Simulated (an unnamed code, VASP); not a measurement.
## Te4Mo3: VASP beside the unnamed code

One calculation is typed for both programs; each brings its own data sets. How far apart do they land? The cell is taken from a series of runs on this material, whose earlier steps may have relaxed, scaled, displaced or heated it; both programs get it as it stands.

Calculated with the unnamed code; plane waves, with VASP 6.6.1 beside it; LDA.

## (1) The starting structure

It takes space group R-3 (No. 148, trigonal). Conventional cell: a = 10.179 Å, b = 10.179 Å, c = 11.674 Å, α = 90.00°, β = 90.00°, γ = 120.00°. Nearest to Te lie 3 Mo at 2.73 Å. Nearest to Te lie 4 Mo at 2.72 to 2.82 Å. Mo has 4 Mo at 2.70 to 2.79 Å and 5 Te at 2.72 to 2.82 Å nearest. Farther neighbours and most contacts between anions are not listed.

Coordinates:

```cif
data_structure
_symmetry_space_group_name_H-M 'R-3:H'
_symmetry_Int_Tables_number 148
_cell_length_a 10.1790
_cell_length_b 10.1790
_cell_length_c 11.6740
_cell_angle_alpha 90.000
_cell_angle_beta 90.000
_cell_angle_gamma 120.000
_cell_volume 1047.52
loop_
_atom_site_label
_atom_site_type_symbol
_atom_site_symmetry_multiplicity
_atom_site_Wyckoff_symbol
_atom_site_fract_x
_atom_site_fract_y
_atom_site_fract_z
_atom_site_occupancy
Te1 Te 6 c 0.00000 0.00000 0.29112 1
Te2 Te 18 f 0.29710 0.33533 0.58032 1
Mo1 Mo 18 f 0.52300 0.35069 0.43221 1
```

## (2) VASP: relaxation of cell and atoms, LDA

The relaxed volume is the usual yardstick between codes: in a stiff, nearly cubic crystal its relative difference is about their pressure difference at one cell divided by the bulk modulus.

Lines of VASP's logs that name or quote its potential files are left out.

The input, INCAR:

```
SYSTEM = Te4Mo3
PREC = Accurate
ENCUT = 500
EDIFF = 1E-07
NELM = 120
ISMEAR = 0
SIGMA = 0.01
LREAL = .FALSE.
ALGO = Normal
GGA = CA
NBANDS = 81
LASPH = .TRUE.
LORBIT = 11
LWAVE = .FALSE.
LCHARG = .FALSE.
ISIF = 3
IBRION = 2
NSW = 80
EDIFFG = -0.005
GGA_COMPAT = .FALSE.
NELMIN = 4
KPAR = 4
```

The input, POSCAR:

```
Te4Mo3
1.0
    5.0895000000      2.9384240000      3.8913330000
   -5.0895000000      2.9384240000      3.8913330000
    0.0000000000     -5.8768480000      3.8913330000
Te Mo
8 6
Direct
    0.2911200352      0.2911200352      0.2911200352
    0.7088800504      0.7088800504      0.7088800504
    0.8774201134      0.6185601075      0.2449900328
    0.2449901105      0.8774200152      0.6185601280
    0.6185601281      0.2449900328      0.8774200928
    0.1225799723      0.3814399782      0.7550100528
    0.7550099752      0.1225800705      0.3814399577
    0.3814399576      0.7550100529      0.1225799928
    0.9552099569      0.2599100257      0.0815200120
    0.0815200374      0.9552099873      0.2599099698
    0.2599100003      0.0815199816      0.9552100127
    0.0447901288      0.7400900600      0.9184800736
    0.9184800482      0.0447900983      0.7400901158
    0.7400900854      0.9184801041      0.0447900729
```

The input, KPOINTS:

```
Automatic mesh
0
Gamma
6 6 6
0 0 0
```

Potentials, in the order of the species: Te and Mo_sv (LDA family, release 64).

On the command line:

```bash
mpirun -np 4 vasp_std
```

Numbers of over 12 decimals in the logs are rounded to 6 here.

The program printed:

```text
[banner, memory and clock lines left out]
running    4 mpi-ranks, on    1 nodes
 distrk:  each k-point on    1 cores,    4 groups
 distr:  one band on    1 cores,    1 groups

 POSCAR found type information on POSCAR TeMo
 POSCAR found :  2 types and      14 ions
 LDA part: xc-table for (Slater(with rela. corr.)+CA(PZ))
 , standard interpolation
 POSCAR, INCAR and KPOINTS ok, starting setup
 FFT: planning ... GRIDC
 FFT: planning ... GRID_SOFT
 FFT: planning ... GRID
 WAVECAR not read
 entering main loop
       N       E                     dE             d eps       ncg     rms          rms(c)
DAV:   1     0.126584971645E+04    0.12658E+04   -0.68539E+04  7360   0.144E+03
DAV:   2    -0.274916172096E+02   -0.12933E+04   -0.12539E+04  7692   0.394E+02
DAV:   3    -0.108856327693E+03   -0.81365E+02   -0.78709E+02  8024   0.834E+01
DAV:   4    -0.111690012197E+03   -0.28337E+01   -0.28019E+01  7712   0.138E+01
DAV:   5    -0.111797773511E+03   -0.10776E+00   -0.10758E+00  8728   0.267E+00    0.387E+01
DAV:   6    -0.107427485491E+03    0.43703E+01   -0.11618E+01  7191   0.133E+01    0.134E+01
DAV:   7    -0.106862063441E+03    0.56542E+00   -0.31468E+00  7504   0.589E+00    0.305E+00
DAV:   8    -0.106838845294E+03    0.23218E-01   -0.28123E-01  7592   0.209E+00    0.298E+00
DAV:   9    -0.106835044508E+03    0.38008E-02   -0.19555E-02  8200   0.496E-01    0.235E+00
DAV:  10    -0.106830483747E+03    0.45608E-02   -0.95071E-03  7472   0.386E-01    0.119E-01
DAV:  11    -0.106830404459E+03    0.79289E-04   -0.61440E-04  7928   0.850E-02    0.122E-01
DAV:  12    -0.106830392126E+03    0.12333E-04   -0.83554E-05  8064   0.249E-02    0.656E-02
DAV:  13    -0.106830387184E+03    0.49422E-05   -0.22944E-05  7544   0.144E-02    0.257E-02
DAV:  14    -0.106830387038E+03    0.14613E-06   -0.49915E-06  8416   0.750E-03    0.660E-03
DAV:  15    -0.106830387242E+03   -0.20381E-06   -0.13234E-06  7512   0.440E-03    0.551E-03
DAV:  16    -0.106830387236E+03    0.50914E-08   -0.12932E-07  4448   0.157E-03
   1 F= -.10683039E+03 E0= -.10683032E+03  d E =-.106830E+03
[... from here on, the cycles between the ionic steps are left out ...]
   2 F= -.10651472E+03 E0= -.10651456E+03  d E =0.315667E+00
  22 F= -.10693841E+03 E0= -.10693828E+03  d E =-.155663E-03
  23 F= -.10693843E+03 E0= -.10693830E+03  d E =-.169419E-03
  24 F= -.10693845E+03 E0= -.10693832E+03  d E =-.189273E-03
  25 F= -.10693849E+03 E0= -.10693836E+03  d E =-.408950E-04
  26 F= -.10693857E+03 E0= -.10693845E+03  d E =-.128744E-03
  27 F= -.10693859E+03 E0= -.10693848E+03  d E =-.147262E-03
  28 F= -.10693861E+03 E0= -.10693849E+03  d E =-.164968E-03
  29 F= -.10693865E+03 E0= -.10693853E+03  d E =-.408837E-04
  30 F= -.10693867E+03 E0= -.10693855E+03  d E =-.582013E-04
  31 F= -.10693868E+03 E0= -.10693856E+03  d E =-.130340E-04
 trial-energy change:   -0.000013  1 .order   -0.000014   -0.000018   -0.000010
 step:   0.9130(harm=  0.9130)  dis= 0.00093  next Energy=  -106.938690 (dE=-0.209E-04)
 bond charge predicted
       N       E                     dE             d eps       ncg     rms          rms(c)
DAV:   1    -0.106938728528E+03   -0.46029E-04   -0.40334E-03  6480   0.336E-01    0.488E-02
DAV:   2    -0.106938705693E+03    0.22834E-04   -0.21887E-04  7264   0.686E-02    0.188E-02
DAV:   3    -0.106938697665E+03    0.80288E-05   -0.20689E-05  7577   0.188E-02    0.140E-02
DAV:   4    -0.106938696330E+03    0.13346E-05   -0.48996E-06  7713   0.842E-03    0.466E-03
DAV:   5    -0.106938696191E+03    0.13870E-06   -0.56251E-07  6811   0.263E-03    0.297E-03
DAV:   6    -0.106938696177E+03    0.13868E-07   -0.12451E-07  4245   0.148E-03
  32 F= -.10693870E+03 E0= -.10693857E+03  d E =-.267875E-04
 curvature:  -1.34 expect dE=-0.956E-05 dE for cont linesearch -0.259E-09
 trial: gam= 0.00221 g(F)=  0.697E-05 g(S)=  0.143E-06 ort = 0.161E-06 (trialstep = 0.493E+00)
 search vector abs. value=  0.712E-05
 reached required accuracy - stopping structural energy minimisation
```

Hardware: 4 MPI ranks of Intel Xeon Platinum 8259CL at 2.50GHz (Skylake/Cascade Lake), shared host.

From OUTCAR (step 2):

```text
ion  position               nearest neighbor table
   1  0.291  0.291  0.291-  10 2.73  11 2.73   9 2.73   7 3.57   8 3.57   6 3.57
   2  0.709  0.709  0.709-  13 2.73  14 2.73  12 2.73   4 3.57   5 3.57   3 3.57
   3  0.877  0.619  0.245-  10 2.72  14 2.78  12 2.78   9 2.82   2 3.57
   4  0.245  0.877  0.619-  11 2.72  12 2.78  13 2.78  10 2.82   2 3.57
   5  0.619  0.245  0.877-   9 2.72  13 2.78  14 2.78  11 2.82   2 3.57
   6  0.123  0.381  0.755-  13 2.72  11 2.78   9 2.78  12 2.82   1 3.57
   7  0.755  0.123  0.381-  14 2.72   9 2.78  10 2.78  13 2.82   1 3.57
   8  0.381  0.755  0.123-  12 2.72  10 2.78  11 2.78  14 2.82   1 3.57
   9  0.955  0.260  0.082-  10 2.70  11 2.70   5 2.72   1 2.73   7 2.78   6 2.78  14 2.79  13 2.79
                             3 2.82
  10  0.082  0.955  0.260-  11 2.70   9 2.70   3 2.72   1 2.73   8 2.78   7 2.78  12 2.79  14 2.79
                             4 2.82
  11  0.260  0.082  0.955-  10 2.70   9 2.70   4 2.72   1 2.73   6 2.78   8 2.78  12 2.79  13 2.79
                             5 2.82
  12  0.045  0.740  0.918-  13 2.70  14 2.70   8 2.72   2 2.73   4 2.78   3 2.78  11 2.79  10 2.79
                             6 2.82
  13  0.918  0.045  0.740-  14 2.70  12 2.70   6 2.72   2 2.73   5 2.78   4 2.78   9 2.79  11 2.79
                             7 2.82
  14  0.740  0.918  0.045-  13 2.70  12 2.70   7 2.72   2 2.73   3 2.78   5 2.78   9 2.79  10 2.79
                             8 2.82

  LATTYP: Found a trigonal (rhomboedric) cell.
 ALAT       =     7.0483909463
 COS(alpha) =    -0.0427980382

 Subroutine GETGRP returns: Found  6 space group operations
 (whereof  6 operations were pure point group operations)

The static configuration has the point symmetry S_6 .

 Found     40 irreducible k-points:

   k-points           NKPTS =     40   k-points in BZ     NKDIM =     40   number of bands    NBANDS=     81

   dimension x,y,z NGX =    54 NGY =   54 NGZ =   54
   dimension x,y,z NGXF=   108 NGYF=  108 NGZF=  108

   ENCUT  =  500.0 eV  36.75 Ry    6.06 a.u.  12.85 12.85 12.85*2*pi/ulx,y,z

   NELECT =     132.0000    total number of electrons

 k-points in reciprocal lattice and weights: Automatic mesh
   0.00000000  0.00000000  0.00000000       0.005
   0.16666667  0.00000000  0.00000000       0.028
   0.33333333 -0.00000000  0.00000000       0.028
   0.50000000  0.00000000  0.00000000       0.014
   0.16666667  0.16666667  0.00000000       0.028
   0.33333333  0.16666667 -0.00000000       0.028
  -0.33333333  0.00000000 -0.16666667       0.028
   0.50000000  0.16666667  0.00000000       0.028
   0.50000000  0.00000000 -0.16666667       0.028
[...]
-0.33333333  0.50000000  0.33333333       0.028
   0.50000000  0.50000000  0.50000000       0.005

 average (electrostatic) potential at core
       1 -86.8849       2 -86.8849       3 -86.9960       4 -86.9960       5 -86.9960
       6 -86.9960       7 -86.9960       8 -86.9960       9 -73.1839      10 -73.1839
      11 -73.1839      12 -73.1839      13 -73.1839      14 -73.1839

 E-fermi :   8.0059

 k-point     1 :       0.0000    0.0000    0.0000
  band No.  band energies     occupation
    ...
     62       7.0632      2.00000
     63       7.3461      2.00000
     64       7.8102      2.00000
     65       7.8102      2.00000
     66       7.9259      2.00000
     67       8.7288      0.00000
     68       8.7288      0.00000
     69       9.6395      0.00000
     70       9.6395      0.00000
     71       9.6904      0.00000
    ...

 k-point     2 :       0.1667    0.0000    0.0000
  band No.  band energies     occupation
    ...
     62       7.1249      2.00000
     63       7.3129      2.00000
     64       7.7850      2.00000
     65       7.8169      2.00000
     66       7.9612      2.00000
     67       8.5563      0.00000
     68       8.6722      0.00000
     69       9.5094      0.00000
     70       9.6471      0.00000
     71       9.7021      0.00000
    ...

 k-point     3 :       0.3333   -0.0000    0.0000
  band No.  band energies     occupation
    ...
     62       7.1982      2.00000
     63       7.2908      2.00000
     64       7.7279      2.00000
     65       7.8130      2.00000
     66       7.9697      2.00000
     67       8.3729      0.00000
     68       8.4949      0.00000
     69       9.4755      0.00000
     70       9.5738      0.00000
     71       9.7752      0.00000
    ...

  Total        0.0031150      0.0031150     -0.0047039     -0.0000000      0.0000000     -0.0000000
  in kB        0.0147548      0.0147548     -0.0222804     -0.0000002      0.0000000     -0.0000000
  external PRESSURE =       0.0024097 kB  Pullay stress =       0.0000000 kB

  energy-cutoff  :      500.00
  volume of cell :      338.25
      direct lattice vectors                 reciprocal lattice vectors
     5.016071353  2.896030101  3.880813183     0.099679600  0.057550051  0.085892651
    -5.016071476  2.896029888  3.880813183    -0.099679603  0.057550046  0.085892651
     0.000000123 -5.792059989  3.880813183     0.000000002 -0.115100097  0.085892651

 POSITION                                       TOTAL-FORCE (eV/Angst)
 -----------------------------------------------------------------------------------
     -0.00000     -0.00000      3.38111         0.000000     -0.000000      0.001394
     -0.00000      0.00000      8.26133         0.000000      0.000000     -0.001394
      1.30720      2.89016      6.76960         0.001830      0.000902      0.003336
     -3.15655     -0.31301      6.76960        -0.001696      0.001134      0.003336
      1.84935     -2.57714      6.76960        -0.000134     -0.002036      0.003336
     -1.30720     -2.89016      4.87284        -0.001830     -0.000902     -0.003336
      3.15655      0.31301      4.87284         0.001696     -0.001134     -0.003336
     -1.84935      2.57714      4.87284         0.000134      0.002036     -0.003336
      3.48687      3.04760      5.02148         0.001975     -0.000477      0.002006
     -4.38273      1.49592      5.02148        -0.000575      0.001949      0.002006
      0.89586     -4.54352      5.02148        -0.001401     -0.001472      0.002006
     -3.48687     -3.04760      6.62096        -0.001975      0.000477     -0.002006
      4.38273     -1.49592      6.62096         0.000575     -0.001949     -0.002006
     -0.89586      4.54352      6.62096         0.001401      0.001472     -0.002006
 -----------------------------------------------------------------------------------
    total drift:                               -0.000000     -0.000003     -0.007021

  FREE ENERGIE OF THE ION-ELECTRON SYSTEM (eV)
  ---------------------------------------------------
  free  energy   TOTEN  =      -106.9386961774 eV

  energy  without entropy=     -106.9384375604  energy(sigma->0) =     -106.93856687

 reached required accuracy - stopping structural energy minimisation

 total charge
# of ion       s       p       d       tot
------------------------------------------
    1        1.396   1.974   0.057   3.428
    2        1.396   1.974   0.057   3.428
    3        1.380   2.003   0.069   3.452
    4        1.380   2.003   0.069   3.452
    5        1.380   2.003   0.069   3.452
    6        1.380   2.003   0.069   3.452
    7        1.380   2.003   0.069   3.452
    8        1.380   2.003   0.069   3.452
    9        2.314   6.174   4.098  12.586
   10        2.314   6.174   4.098  12.586
   11        2.314   6.174   4.098  12.586
   12        2.314   6.174   4.098  12.586
   13        2.314   6.174   4.098  12.586
   14        2.314   6.174   4.098  12.586
--------------------------------------------------
tot         24.958  53.011  25.111 103.080

[... 3 further parts left out ...]
```

This run has no spin polarisation, so a moment on Mo, if there is one, isn't seen. The run keeps the 6 symmetry operations of its start, so it cannot find a distortion of lower symmetry.

(Part 1 of 2 ends here.)

[Lines on the potential files, build, host, timing and source positions are cut from VASP's logs without a mark.]

[Logs are printed without paths, hosts, clocks, repeated set-up lines and the standing remarks that a program may print on its own settings, such as how far it seeks lower states.]

[Hosts, paths, dates, database ids (printed as entryN), source tags and the programs' standing remarks are cut or masked in the printed files.]

[VASP runs that did not converge can be left out without a line of their own.]
